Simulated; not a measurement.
**Run record: elastic constants by finite strains of CsH (Fm-3m)**

Method: r²SCAN, all-electron LAPW, scalar-relativistic.

The cell comes from a PAW relaxation under the same functional.

Launched as:

```sh
dft run input.yaml --threads 1 --pin off --max-ram 2560MiB --backend cpu --events-out ev --progress --plain --runs-dir out
```

Input:

```yaml
crystal:
  lattice:
    - [0.0, 3.188, 3.188]
    - [3.188, 0.0, 3.188]
    - [3.188, 3.188, 0.0]
  atoms:
    - { symbol: Cs, position: [0.0, 0.0, 0.0] }
    - { symbol: H, position: [0.5, 0.5, 0.5] }
kpoints:
  mp_grid: { grid: [8, 8, 8] }
scf:
  occupations: { method: fixed }
hamiltonian:
  xc: r2scan
  pseudopotentials: { kind: all_electron, lapw: { basis_error: 0.0005 } }
elastic:
  mode: relaxed_ion
  stencil: two_point
  amplitude: 0.005
```

The program printed:

```
Warning: RAYON_NUM_THREADS=1 ignored (pool sized by the plan → 1); use --threads N
LAPW: plane waves up to 5.502 Å⁻¹, error target 5.0e-4 eV per atom; small_component_spin mean_spin; H in spheres of 1.238 Å, 1 of its electrons in bands, Dirac shells []; Cs in spheres of 1.855 Å, 27 of its electrons in bands, ...
Engine: dft, x86_64-unknown-linux-gnu
Pseudopotentials: kind: all_electron
Pseudopotential: Cs, LAPW, valence charge 27, lapw/all_electron/scalar/gaussian/Cs, Koelling and Harmon's equation, gaussian nucleus
Pseudopotential: H, LAPW, valence charge 1, lapw/all_electron/scalar/gaussian/H, Koelling and Harmon's equation, gaussian nucleus
Functional definition: r2SCAN
  parameter k0 = 0.174
  parameter k1 = 0.065
  parameter a1 = 4.9479
  exchange = r2scan_x(k0 = k0, k1 = k1, a1 = a1)
  correlation = r2scan_c
davidson cushion auto → on  (no smearing: the cushion is to keep the highest requested band from converging to the state above it; pin scf.eigensolver.cushion to override)
Crystal: 2 atoms, lattice volume = 64.801 Å³
Basis set: ecut = 115.32878970377917 eV, 169 PW (Γ), exchange–correlation at level 3
[... 120 lines left out ...]
        -0.000     -0.000      0.000     -0.000      4.632     -0.000
         0.000     -0.000     -0.000     -0.000     -0.000      4.632
  reference stress σ⁰ (GPa):     -0.015     -0.015     -0.015      0.000      0.000      0.000
  no Pulay correction (none for the plane-wave cutoff is built on LAPW): the batch's stresses and constants are at fixed plane waves
  C* (energy form; C + prestress term) asymmetry max|C*_kj − C*_jk| = 8.882e-16 GPa — a small one proves nothing (zero by symmetry where the batch's group is 432, −43m or m−3m); a large one is finite-difference/SCF noise where ...
  moduli (Voigt/Reuss/Hill, GPa): K = 9.72/9.72/9.72   G = 7.28/6.06/6.67   E = 16.28   ν = 0.221
  mechanically stable: yes (min eigenvalue of sym C = 4.63 GPa)
  where every solve meets its electron count the energy-path curvature estimates C_jj along a normal strain and C_jj − ¼(σ⁰_aa + σ⁰_bb) along a shear (ab), closely only under elastic.basis: deformed
  strain η (Voigt 11):  stress-route row diagonal C_11 = 24.72 GPa, energy-path curvature d²(F+E_count)/dδ²/Ω₀ = 24.71 GPa
         δ    σ_11 (GPa)             F (eV)   n_scf  n_hpsi   n_pw
    -5.000e-3      -0.1422     -211929.7021300       7   37101    190   relax 0 steps, max|allowed force component| 2.77e-32 eV/Å
     5.000e-3       0.1049     -211929.7021957       7   37135    190   relax 0 steps, max|allowed force component| 3.45e-31 eV/Å
  strain η (Voigt 23):  stress-route row diagonal C_44 = 4.63 GPa, energy-path curvature d²(F+E_count)/dδ²/Ω₀ = 4.64 GPa
         δ    σ_23 (GPa)             F (eV)   n_scf  n_hpsi   n_pw
    -5.000e-3      -0.0232     -211929.7022643       6   53119    190   relax 0 steps, max|allowed force component| 1.97e-31 eV/Å
     5.000e-3       0.0232     -211929.7022643       6   53441    190   relax 0 steps, max|allowed force component| 3.33e-31 eV/Å
```

The calculation finished and met its thresholds.

**Elastic constants**

Elastic constants of a crystal by Kohn-Sham DFT: slopes of the stress over finite engineering strains of the given cell, Voigt indices, Cartesian axes as in the input.

```
Pressure at rest         : 0.015 GPa
Least elastic eigenvalue : 4.63 GPa
Elastically stable       : yes
```

| index | elastic (GPa) |
| --- | --- |
| 11 | 24.72 |
| 12 | 2.23 |
| 44 | 4.63 |

**Elastic moduli**

Hill averages of a grain aggregate, Debye temperature from the mean sound speed over directions.

```
Bulk modulus                     : 9.724 GPa
Shear modulus                    : 6.667 GPa
Young modulus                    : 16.28 GPa
Poisson ratio                    : 0.2209
Bulk over shear modulus          : 1.458
Elastic anisotropy index         : 1.008
Least young modulus              : 11.99 GPa
Largest young modulus            : 24.35 GPa
Longitudinal sound speed         : 2329 m/s
Transverse sound speed           : 1394 m/s
Elastic debye temperature        : 141.1 K
Linear compressibility (x, y, z) : 34.28, 34.28, 34.28 1/TPa
Zener ratio                      : 0.4119
Cauchy pressure                  : -2.41 GPa
```

### Strained cells

Stress of each strained cell less that at rest, tension positive.

| strain component | strain | stress xx (GPa) | stress yy (GPa) | stress zz (GPa) | stress yz (GPa) | stress xz (GPa) | stress xy (GPa) | relaxation steps |
| --- | --- | --- | --- | --- | --- | --- | --- | --- |
| xx | -0.005 | -0.1271 | -0.0111 | -0.0111 | 0 | 0 | 0 | 0 |
| xx | 0.005 | 0.12 | 0.0111 | 0.0111 | 0 | 0 | 0 | 0 |
| yz | -0.005 | 0.0002 | 0 | 0 | -0.0232 | 0 | 0 | 0 |
| yz | 0.005 | 0.0002 | 0 | 0 | 0.0232 | 0 | 0 | 0 |

It took 31 s on 1 thread of Intel(R) Xeon(R) Platinum 8488C (Sapphire Rapids) (shared host), peak memory 0.39 GiB.
